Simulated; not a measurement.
Single points with r2SCAN, PAW, spin-restricted, at the geometries given.

Problem. Rank them by the largest force on an atom, smallest first.
A.
K (500 eV, 9×9×9 mesh on the cell that ran, as a rule the primitive one, fermi-dirac 0.1 eV)
Space group Im-3m (No. 229). a = 5.221 Å, b = 5.221 Å, c = 5.221 Å, α = 90.00°, β = 90.00°, γ = 90.00°
```json
{"atom": "K", "site": "2a", "symmetry": "m-3m", "x": "0.0000", "y": "0.0000", "z": "0.0000"}
```
B.
ScCuO2 (500 eV, 9×9×3 mesh on the cell that ran, as a rule the primitive one, fermi-dirac 0.0188 eV)
Space group P6_3/mmc (No. 194). a = 3.206 Å, b = 3.206 Å, c = 11.373 Å, α = 90.00°, β = 90.00°, γ = 120.00°
| atom | site | symmetry | x | y | z |
| --- | --- | --- | --- | --- | --- |
| Cu | 2c | -6m2 | 0.3333 | 0.6667 | 0.2500 |
| Sc | 2a | -3m. | 0.0000 | 0.0000 | 0.0000 |
| O | 4f | 3m. | 0.3333 | 0.6667 | 0.0894 |
C.
SbPbClO2 (500 eV, 5×5×5 mesh on the cell that ran, as a rule the primitive one, fermi-dirac 0.1 eV)
```
Pb Sb O Cl
1.0
     5.64573    0.00000    0.00000
     2.82287   -6.16919    0.00000
     0.00000    0.00000   -5.48955
Pb Sb O Cl
2 2 4 2
Direct
  0.38120 0.23760 0.75000
  0.61880 0.76240 0.25000
  0.07950 0.84100 0.75000
  0.92050 0.15900 0.25000
  0.21830 0.00000 0.00000
  0.78170 0.00000 0.50000
  0.78170 0.00000 0.00000
  0.21830 0.00000 0.50000
  0.74580 0.50840 0.75000
  0.25420 0.49160 0.25000
```

Solution. A (0.00 eV/Å), B (0.12 eV/Å), C (0.71 eV/Å).

Origins: K, a database entry at a rescaled volume; ScCuO2, a database entry at a rescaled volume; SbPbClO2, a database entry at a rescaled volume.

Time and hardware: 3 timed runs behind this took 32 s to 2.5 min of wall time each, on one thread (processor not recorded). The program was a development build.
